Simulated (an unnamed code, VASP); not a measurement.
Given: the input of a run of VASP 6.6.1 on NiO.

INCAR

```
PREC = Accurate
ENCUT = 520
EDIFF = 1E-7
ISMEAR = -1
SIGMA = 0.05
LREAL = False
LASPH = True
NELM = 80
ALGO = Normal
ISIF = 2
LWAVE = False
LCHARG = False
GGA = PS
NBANDS = 15
```

File KPOINTS:

```
regular mesh
0
Gamma
  11 11 11
```

The input POSCAR:

```
NiO
1.0
    0.0000000000      2.0859016414      2.0859016414
    2.0859016414      0.0000000000      2.0859016414
    2.0859016414      2.0859016414      0.0000000000
Ni O
1 1
Direct
    0.0000000000      0.0000000000      0.0000000000
    0.5000000000      0.5000000000      0.5000000000
```

Potentials or basis: VASP PAW PBE potentials, release 64 (Ni, O).

The run is started by

```console
$ cat potpaw_PBE.64/Ni/POTCAR potpaw_PBE.64/O/POTCAR > POTCAR
$ mpirun -np 1 vasp_std > vasp.out
```

Q: Translate it to the unnamed code. Potentials there: all-electron LAPW, scalar-relativistic.

A: As run (the cutoff follows the program's own potentials):

Contents of input.yaml:

```yaml
crystal:
  lattice:
    - [0.0, 2.0859016414, 2.0859016414]
    - [2.0859016414, 0.0, 2.0859016414]
    - [2.0859016414, 2.0859016414, 0.0]
  atoms:
    - { symbol: Ni, position: [0.0, 0.0, 0.0] }
    - { symbol: O, position: [0.5, 0.5, 0.5] }
kpoints:
  mp_grid: { grid: [11, 11, 11] }
scf:
  occupations: { method: fermi_dirac, width: 0.05 }
hamiltonian:
  xc: pbesol
  pseudopotentials: { kind: all_electron, lapw: { basis_error: 0.001 } }
output:
  forces: true
  stress: true
  eigenvalues: true
```

Potentials or basis: all-electron LAPW, scalar-relativistic.

Launch:

```console
$ dft run input.yaml --threads 2 --pin off --max-ram 6144MiB --backend cpu --events-out ev --progress --plain --runs-dir out
```

Both were run:

|  | VASP | unnamed code | unnamed code less VASP |
| --- | --- | --- | --- |
| gap on the k mesh at the Fermi level (eV) | none | none | - |
| pressure (GPa) | -11.6 | -11.7 | -0.15 |

A gap of «none» marks a metal or a gap that the smearing closes. The unnamed code ran all-electron here, so the differences hold the error of VASP's frozen core and of both bases.

Caveats: the run has no spin polarisation; semilocal functionals often make such compounds metallic where correlation or magnetic order opens a gap, which also shifts bond lengths; the PAW data sets were made with another functional, which shifts forces and pressure a little (VASP). Spin polarisation is off, so any magnetic state and its effect on volume and gap are missing.

Time and hardware:

|  | VASP | unnamed code |
| --- | --- | --- |
| wall time | not given | 4.5 s |
| run on | 1 core | 2 threads |
| processor | Intel Xeon Platinum 8175M (Skylake/Cascade Lake) | Arm Neoverse V2 |
| launch command | `mpirun -np 1 vasp_std > vasp.out` | `dft run input.yaml --threads 2 --pin off --max-ram 6144MiB --backend cpu --events-out ev --progress --plain --runs-dir out` |

Each time is that of a single run on a shared host, so it is rough. A time includes anything else that the run computed. The unnamed code was a development build. These times show the scale of the cost.
